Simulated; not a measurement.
# SrTl: reading a single point

```yaml
crystal:
  lattice:
    - [4.06477, 0.00000, 0.00000]
    - [0.00000, 4.06477, 0.00000]
    - [0.00000, 0.00000, 4.06477]
  atoms:
    - { symbol: Sr, position: [0.00000, 0.00000, 0.00000] }
    - { symbol: Tl, position: [0.50000, 0.50000, 0.50000] }
```

Single point with PBE, no spin polarisation. Cutoff 420 eV, PAW datasets, 8×8×8 Γ-centred k mesh, gaussian filling (width 0.0785 eV).

- Formation energy: -0.43 eV an atom against the elements' usual phases (free molecules for gases, crystals otherwise, with no correction for O₂ or N₂), so it is bound against them; other compounds may still compete. Relaxing would lower it.
- Stress: The pressure is 0.9 GPa (compression positive), so with the atoms held at these fractions the cell would first expand.
- Electronic structure: It is a metal, with about 1.2 states/eV a cell as the mean within 0.25 eV of the Fermi level, mostly Tl p (80 %).
- Charges: Bader charges in e: Sr +1.20, Tl -1.20. In the mean Sr gives up most and Tl takes most.
- Contacts: Sr–Tl at 3.52 Å: least valence density 0.09 e/Å³ and ELF 0.09 there. Sr–Sr at 4.06 Å: least valence density 0.04 e/Å³ and ELF 0.08 there. Tl–Tl at 4.06 Å: least valence density 0.08 e/Å³ and ELF 0.33 there. Both are smooth PAW fields, read partly inside the augmentation spheres.

Origin: a database entry at a rescaled volume.

Timing: the run behind this (2 atoms in its input) took 12 s on one thread (processor not recorded). The program was a development build.
